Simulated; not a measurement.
**InGa2N3: the gap against volume**

InGa2N3, Cmc2_1, a = 9.906 Å, b = 5.714 Å, c = 5.336 Å. The structure is a Materials Project entry; whether it is the stable form wasn't checked. The program: PBEsol, PAW, 420 eV, Γ-centred 6×6×6 mesh on 12 atoms, Gaussian smearing 0.02 eV; no spin polarisation. Shape and atoms are relaxed at each volume; x = ln(V/V0) with V0 = 12.583 Å³/atom. The gap is read at the mesh points alone.

```
      x gap y (eV)
-0.0619       1.297
-0.0305       1.146
 0.0000       0.997
 0.0296           ?
 0.0583       0.705
```

Task: Fit a straight line to the other rows, give the volume deformation potential of the gap and its pressure coefficient, and predict the missing gap. B0 = 169.4 GPa.

Result: Means x = -0.008525, y = 1.0362; Σ(Δx)² = 0.007870, ΣΔxΔy = -0.03880; the slope is their ratio. y = 0.9942 − 4.930 x. The slope is the deformation potential a = dE_g/d ln V = -4.93 eV, and dE_g/dP = −a/B0 = 29.1 meV/GPa. At x = 0.0296 the fit asked for gives 0.848 eV. The run gave 0.849 eV, so the fit is 0.001 eV too low, within the rms miss on the fitted rows (0.002 eV).

Semilocal functionals give gaps under the measured ones; changes of the gap mostly carry over better.

Wall time of the runs with 12 atoms in the input, where recorded: PBEsol fixed-volume relaxation (4 runs), 76 s to 1.9 min each on 2 threads of Intel Xeon Platinum 8375C (Ice Lake); PBEsol cell relaxation, 6.9 min on 2 threads of Arm Neoverse N1. This isn't a like-for-like benchmark. The hosts were shared, and the program was a development build.
